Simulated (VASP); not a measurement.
EuNi2Ge2: single point with PBE

The system is EuNi2Ge2.

```
Eu Ge Ni
1.0
    -2.05315    2.05315    5.02463
     2.05315   -2.05315    5.02463
     2.05315    2.05315   -5.02463
Eu Ge Ni
1 2 2
Cartesian
  0.0000 0.0000 0.0000
  0.0000 0.0000 3.6652
  0.0000 0.0000 6.3840
  0.0000 2.0531 2.5123
  2.0531 0.0000 2.5123
```

The cell is a database's computed one.

* Program: VASP 6.6.1
* Task: single point
* Functional: PBE
* Potentials or basis: VASP PAW PBE potentials, release 64 (Eu, Ge_d, Ni)
* Cutoff: 520 eV
* k mesh: 9 × 9 × 9
* Occupations: fermi-dirac, width 0.05 eV
* Spin: collinear spin, ferromagnetic start
* Starting moments: [8.5, 0.0, 0.0, 2.5, 2.5] μB
* Further INCAR settings: ALGO = Normal; EDIFF = 1e-06; NBANDS = 44

The pressure is 2.2 GPa, the largest force is 0.297 eV/Å and the band gap on the k mesh is none (metal or under the smearing width). The net moment is 6.88 μB per cell and the site moments are Eu +6.45; Ge -0.01; Ni +0.02 μB. The valence electrons inside the program's atomic spheres are Eu 14.71; Ge 12.46; Ni 9.37.

Forces on the atoms (eV/Å):
```
Eu   0.000  0.000  0.000
Ge   0.000  0.000  0.297
Ge   0.000  0.000 -0.297
Ni   0.000  0.000  0.000
Ni   0.000  0.000  0.000
```

Stress tensor (GPa, compression positive):
```
2.47 0.00 0.00
0.00 2.47 0.00
0.00 0.00 1.55
```

Levels at points of the mesh, in eV from the Fermi level:
Spin up:
| k point | band 32 | band 33 | band 34 | band 35 | band 36 | band 37 | band 38 | band 39 | band 40 | band 41 |
| --- | --- | --- | --- | --- | --- | --- | --- | --- | --- | --- |
| (0.00, 0.00, 0.00) | -0.33 | -0.27 | -0.26 | -0.25 | -0.25 | 0.01 | 2.36 | 2.36 | 3.70 | 3.74 |
Spin down:
| k point | band 25 | band 26 | band 27 | band 28 | band 29 | band 30 | band 31 | band 32 | band 33 | band 34 |
| --- | --- | --- | --- | --- | --- | --- | --- | --- | --- | --- |
| (0.00, 0.00, 0.00) | -1.32 | -1.22 | -1.03 | -1.03 | -0.81 | 0.62 | 2.08 | 2.08 | 3.10 | 4.35 |

Wall time 38 min on 1 thread of Intel(R) Xeon(R) Platinum 8375C CPU @ 2.90GHz (Ice Lake) (shared host), peak memory 0.74 GiB.

Caveat: spin-orbit coupling is left out, which moves the levels of the heavy elements; without U or exact exchange the f levels are misplaced, which can close gaps and shift moments and volumes. The state reached can hang on the start; a lower one may exist.
